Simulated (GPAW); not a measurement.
Input of a GPAW 26.7.0 run:

Contents of run.py:

```python
from ase import Atoms
from ase.eos import EquationOfState
from ase.io import Trajectory
from ase.units import GPa
from gpaw import GPAW, PW

atoms = Atoms(['Ba', 'Zr', 'O', 'O', 'O'],
              cell=[[4.19134, 0.0, 0.0],
                    [0.0, 4.19134, 0.0],
                    [0.0, 0.0, 4.19134]],
              scaled_positions=[[0.0, 0.0, 0.0],
                                [0.5, 0.5, 0.5],
                                [0.5, 0.5, 0.0],
                                [0.5, 0.0, 0.5],
                                [0.0, 0.5, 0.5]],
              pbc=True)

traj = Trajectory('eos.traj', 'w')
volumes, energies = [], []
for x in [0.94, 0.96, 0.98, 1.0, 1.02, 1.04, 1.06]:
    a = atoms.copy()
    a.set_cell(atoms.cell * x**(1 / 3), scale_atoms=True)
    calc = GPAW(mode=PW(800),
                xc='MGGA_X_R2SCAN+MGGA_C_R2SCAN',
                kpts={'size': (6, 6, 6), 'gamma': True},
                occupations={'name': 'fermi-dirac', 'width': 0.05},
                nbands=36,
                convergence={'density': 1e-05, 'energy': 1e-05},
                maxiter=150,
                txt=f'eos-{x:.2f}.txt')
    a.calc = calc
    energies.append(a.get_potential_energy(force_consistent=True))
    volumes.append(a.get_volume())
    p = -a.get_stress()[:3].mean() / GPa
    calc.write(f'eos-{x:.2f}.gpw')
    traj.write(a)
    print(f'{x:.2f} {volumes[-1]:10.4f} A^3 {energies[-1]:14.6f} eV {p:9.3f} GPa', flush=True)

v0, e0, B = EquationOfState(volumes, energies, eos='birchmurnaghan').fit()
print(f'V0 = {v0:.4f} A^3, E0 = {e0:.6f} eV, B0 = {B / GPa:.2f} GPa')
```

Potentials or basis: GPAW PAW data sets (gpaw-data 1.2.1), pw.

Run with:

```console
$ OMP_NUM_THREADS=1 python run.py
```

Estimate the equilibrium volume.

14.86 Å³/atom (rough: see the caveat).

Predict the bulk modulus.

161 GPa (rough).

Energy against volume, from the lowest point:
| volume (Å³/atom) | energy (meV/atom) |
| --- | --- |
| 13.843 | 39.51 |
| 14.137 | 18.89 |
| 14.432 | 6.03 |
| 14.726 | 0.00 |
| 15.021 | 0.15 |
| 15.315 | 5.87 |
| 15.610 | 16.62 |

Caveat: the PAW data sets were made with another functional, which shifts forces and pressure a little. Spin-orbit coupling is left out, which matters for the levels of Ba.

Time and hardware: the r2SCAN equation of state behind this (5 atoms in its input) took 14 min (wall time) on one thread of Arm Neoverse V2. The host was shared, so the time is rough.
